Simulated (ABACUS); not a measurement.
MnSe:

```
Se Mn
1.0
     0.00000    2.91000    2.91000
     2.91000    0.00000    2.91000
     2.91000    2.91000    0.00000
Se Mn
1 1
Direct
  0.75000 0.75000 0.75000
  0.00000 0.00000 0.00000
```

```yaml
Program: ABACUS 3.10.1
Task: relaxation of cell and atoms
Functional: LDA
Potentials_or_basis: PseudoDojo NC SR 0.4.1 LDA stringent
Cutoff: 1782 eV
Density_cutoff: 7129 eV
Basis: plane waves
k_mesh: 6 × 6 × 6
Occupations: fermi-dirac, width 0.05 eV
Spin: collinear spin, ferromagnetic start
Starting_moments: "[0.0, 4.0] μB"
```

At the start: pressure -4.1 GPa; volume 24.64 Å³/atom.

**Question.** How do energy, volume and symmetry change on relaxing?

**Answer.** Over 21 steps the energy falls by 38.7 meV/atom and the volume is 21.58 Å³/atom (-12.4 %); space group F-43m (No. 216, to 0.05 Å); moment 4.12 μB per cell.

The path:
| step | energy change (eV) | largest force (eV/Å) | pressure (GPa) | volume (Å³) |
| --- | --- | --- | --- | --- |
| 1 | 0.0000 | 0.0000 | -4.05 | 49.28 |
| 2 | -0.0728 | 0.0000 | -0.91 | 44.82 |
| 3 | -0.0764 | 0.0000 | -0.41 | 43.90 |
| 4 | -0.0765 | 0.0000 | -0.37 | 43.87 |
| 5 | -0.0767 | 0.0000 | -0.32 | 43.76 |
| 6 | -0.0767 | 0.0000 | -0.33 | 43.76 |
| 7 | -0.0768 | 0.0000 | -0.31 | 43.74 |
| 8 | -0.0768 | 0.0000 | -0.30 | 43.73 |
| 9 | -0.0768 | 0.0000 | -0.29 | 43.70 |
| 10 | -0.0769 | 0.0000 | -0.27 | 43.68 |
| 11 | -0.0769 | 0.0000 | -0.26 | 43.64 |
| 12 | -0.0770 | 0.0000 | -0.25 | 43.62 |
| 13 | -0.0770 | 0.0000 | -0.21 | 43.56 |
| 14 | -0.0771 | 0.0000 | -0.20 | 43.54 |
| 15 | -0.0771 | 0.0000 | -0.16 | 43.47 |
| 16 | -0.0772 | 0.0000 | -0.15 | 43.44 |
| 17 | -0.0772 | 0.0000 | -0.11 | 43.36 |
| 18 | -0.0773 | 0.0000 | -0.11 | 43.33 |
| 19 | -0.0773 | 0.0000 | -0.06 | 43.24 |
| 20 | -0.0773 | 0.0000 | -0.06 | 43.22 |
| 21 | -0.0773 | 0.0000 | -0.02 | 43.16 |

Final structure:
```yaml
crystal:
  lattice:
    - [0.00000, 2.78415, 2.78415]
    - [2.78415, 0.00000, 2.78415]
    - [2.78415, 2.78415, 0.00000]
  atoms:
    - { symbol: Se, position: [0.75000, 0.75000, 0.75000] }
    - { symbol: Mn, position: [0.00000, 0.00000, 0.00000] }
```

Caveat: the volume moved by -12 % from the deposited cell, more than functionals usually miss; a cell with one magnetic atom can't hold antiferromagnetic order, which such compounds often take.

Cost: the LDA cell relaxation behind this (2 atoms in its input) needed 3.3 min on 4 MPI ranks of AMD EPYC 9R45 (Zen 5). Launch command: `OMP_NUM_THREADS=1 mpirun -np 4 abacus > log`. The host was shared with other jobs.
